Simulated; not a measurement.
## H5ClO2 — Cl-35 nuclear quadrupole resonance

Cell: a Materials Project structure (computed, not necessarily an observed phase), atoms as given.

```
H Cl O
1.0
     3.92448    0.00000    0.00000
     0.00000   11.98430    0.00000
    -1.26998    0.00000    6.59165
H Cl O
20 4 8
Direct
  0.22608 0.60228 0.90664
  0.77392 0.10228 0.59336
  0.77392 0.39772 0.09336
  0.22608 0.89772 0.40664
  0.21793 0.48101 0.80729
  0.78207 0.98101 0.69271
  0.78207 0.51899 0.19271
  0.21793 0.01899 0.30729
  0.70933 0.69355 0.56920
  0.29067 0.19355 0.93080
  0.29067 0.30645 0.43080
  0.70933 0.80645 0.06920
  0.43365 0.90268 0.15341
  0.56635 0.40268 0.34659
  0.56635 0.09732 0.84659
  0.43365 0.59732 0.65341
  0.38019 0.85178 0.90542
  0.61981 0.35178 0.59458
  0.61981 0.14822 0.09458
  0.38019 0.64822 0.40542
  0.02500 0.82692 0.65283
  0.97500 0.32692 0.84717
  0.97500 0.17308 0.34717
  0.02500 0.67308 0.15283
  0.31068 0.55698 0.80434
  0.68932 0.05698 0.69566
  0.68932 0.44302 0.19566
  0.31068 0.94302 0.30434
  0.55804 0.62756 0.52708
  0.44196 0.12756 0.97292
  0.44196 0.37244 0.47292
  0.55804 0.87244 0.02708
```

Atom numbers follow the list; atoms alike are taken as one site, whose name carries the number of the first.

Level of theory: DFT, PBE, plane waves and PAW, scalar-relativistic, 420 eV cutoff, Γ-centred 6×2×4 k-points, Fermi–Dirac smearing 0.02 eV.

Cl-35: I = 3/2, Q = -81.12 mb (year-2017 value). Static lattice, zero field.

Problem. At which frequencies do the Cl-35 NQR lines lie?

Solution. For I = 3/2 there is one line, ν = (|C_Q|/2)(1 + η²/3)^½.

```
site           atoms  V_zz (10²¹ V/m²)  C_Q (MHz)     η  line frequencies (MHz)
  Cl  21, 22, 23, 24              3.04      -5.96  0.67                    3.20
```

Problem. And for ³⁷Cl (I = 3/2, Q = -63.93 mb) on Cl?

Solution. C_Q scales with Q to -4.69 MHz, with lines at 2.52 MHz.

The largest force is 0.4 eV/Å, so the atoms aren't at the calculated equilibrium and relaxing them would move these values.

The run behind this (32 atoms in its input) needed 58 s of wall time on one thread of Arm Neoverse V1, with a peak memory of 0.8 GiB. Launch command: `dft run input.yaml --threads 1 --pin off --max-ram 2560MiB --backend cpu --events-out ev --progress --plain --runs-dir out`. The host was shared, and the program was a development build.
